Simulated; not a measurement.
**Ti₃Rh₅: input and output**

Input file of the program:

```yaml
crystal:
  lattice:
    - [5.407844, 0.0, 0.0]
    - [0.0, 10.51301, 0.0]
    - [0.0, 0.0, 4.116418]
  atoms:
    - { symbol: Ti, position: [0.0, 0.0, 0.0] }
    - { symbol: Ti, position: [0.5, 0.5, 0.0] }
    - { symbol: Rh, position: [0.0, 0.5, 0.0] }
    - { symbol: Rh, position: [0.5, 0.0, 0.0] }
    - { symbol: Ti, position: [0.359, 0.132, 0.5] }
    - { symbol: Ti, position: [0.641, 0.868, 0.5] }
    - { symbol: Ti, position: [0.859, 0.368, 0.5] }
    - { symbol: Ti, position: [0.141, 0.632, 0.5] }
    - { symbol: Rh, position: [0.102, 0.228, 0.0] }
    - { symbol: Rh, position: [0.898, 0.772, 0.0] }
    - { symbol: Rh, position: [0.602, 0.272, 0.0] }
    - { symbol: Rh, position: [0.398, 0.728, 0.0] }
    - { symbol: Rh, position: [0.316, 0.39, 0.5] }
    - { symbol: Rh, position: [0.684, 0.61, 0.5] }
    - { symbol: Rh, position: [0.816, 0.11, 0.5] }
    - { symbol: Rh, position: [0.184, 0.89, 0.5] }
  symmetry: { tolerance: 0.0003 }
kpoints:
  mp_grid: { grid: [6, 4, 8], shift: [0, 0, 0] }
magnetization:
  spin_polarized: false
scf:
  occupations: { method: fermi_dirac }
  lower_state_search: "off"
  max_iter: 200
hamiltonian:
  pseudopotentials: { kind: paw }
  xc: pbe
basis:
  ecutwfc: 420
  fft_grid_basis: typed
output:
  forces: true
  stress: true
  eigenvalues: true
  bader: true
  populations: true
  elf: true
  write_potential: true
  volumetric_format: npy
  dos:
    e_range: [-12, 8]
    de: 0.05
    projected: { site_lists: { Rh: [Rh], Ti: [Ti] } }
checkpoint:
  read: saved_state
```

The run starts from an earlier solution of this cell. 

Parts of the output:

```
Free energy (F): -79038.9234 eV
Harris-Foulkes:  -79038.9234 eV  (|F-HF|=5.09e-9)
Internal energy: -79038.6550 eV  (E = F + TS)
E sigma→0 (E₀):  -79038.7892 eV
Entropy (-TS):   -0.2684 eV (-16.777 meV/atom)
Fermi energy:    19.1683 eV
--- Per-component energies (eV) ---
  E_band       = -1938.0386
  E_kinetic    = 7384.8737
  E_local      = -21434.9005  (includes V_loc(G=0)·N_el)
  E_nonlocal   = 3590.1260
  E_hartree    = 7894.7732
  E_xc         = -2812.9567
  E_vxc        = -3529.4733  (∫ρ·V_xc dr)
  E_paw        = -42155.2365  (= ΣΔE_a)
  E_vpaw       = -3738.2146  (= ΣTr[D̂ρ^β])
  E_aug_tail   = 0.0094  (compensation charges beyond the density's cutoff)
  E_ewald      = -31505.3437
  E_smearing   = -0.2684  (= −TS)
--- Forces (eV/Å), atoms counted from 1 ---
  atom   1  Ti     0.0000     0.0000     0.0000
  atom   2  Ti     0.0000     0.0000     0.0000
  atom   3  Rh     0.0000     0.0000     0.0000
  atom   4  Rh     0.0000     0.0000     0.0000
  atom   5  Ti    -0.8699     1.1045     0.0000
  atom   6  Ti     0.8699    -1.1045     0.0000
  atom   7  Ti    -0.8699    -1.1045     0.0000
  atom   8  Ti     0.8699     1.1045     0.0000
  atom   9  Rh     0.4237     0.5703     0.0000
  atom  10  Rh    -0.4237    -0.5703     0.0000
  atom  11  Rh     0.4237    -0.5703     0.0000
  atom  12  Rh    -0.4237     0.5703     0.0000
  atom  13  Rh     0.1161    -0.1208     0.0000
  atom  14  Rh    -0.1161     0.1208     0.0000
  atom  15  Rh     0.1161     0.1208     0.0000
  atom  16  Rh    -0.1161    -0.1208     0.0000
--- Stress (GPa, compression-positive) ---
        2.0739       0.0000       0.0000
        0.0000       0.7990       0.0000
        0.0000       0.0000       2.3249
  P = ⅓ Tr σ = 1.7326 GPa (17.326 kbar)
--- Löwdin populations: 16 sites ---
  site symbol       q [e]
     0     Ti     11.5480
     1     Ti     11.5480
     2     Rh     17.0927
     3     Rh     17.0927
     4     Ti     11.5986
     5     Ti     11.5986
     6     Ti     11.5986
     7     Ti     11.5986
     8     Rh     17.0951
     9     Rh     17.0951
    10     Rh     17.0951
    11     Rh     17.0951
    12     Rh     17.0848
    13     Rh     17.0848
    14     Rh     17.0848
    15     Rh     17.0848
  spilling = 0.0066 (of n_electrons = 242.0000)
--- Bader charges: 16 sites ---
  site symbol  charge [e]  shift [e]
     0     Ti      1.4008     0.0013
     1     Ti      1.4008     0.0013
     2     Rh     -0.9106     0.0019
     3     Rh     -0.9106     0.0019
     4     Ti      1.4173     0.0033
     5     Ti      1.4173     0.0033
     6     Ti      1.4173     0.0033
     7     Ti      1.4173     0.0033
     8     Rh     -0.7344     0.0016
     9     Rh     -0.7344     0.0016
    10     Rh     -0.7344     0.0016
    11     Rh     -0.7344     0.0016
    12     Rh     -0.9279     0.0014
    13     Rh     -0.9279     0.0014
    14     Rh     -0.9279     0.0014
    15     Rh     -0.9279     0.0014
```

Origin: a database entry at a rescaled volume.

Time and hardware: the run behind this (16 atoms in its input) took 6.3 min on one thread (processor not recorded). The program was a development build.
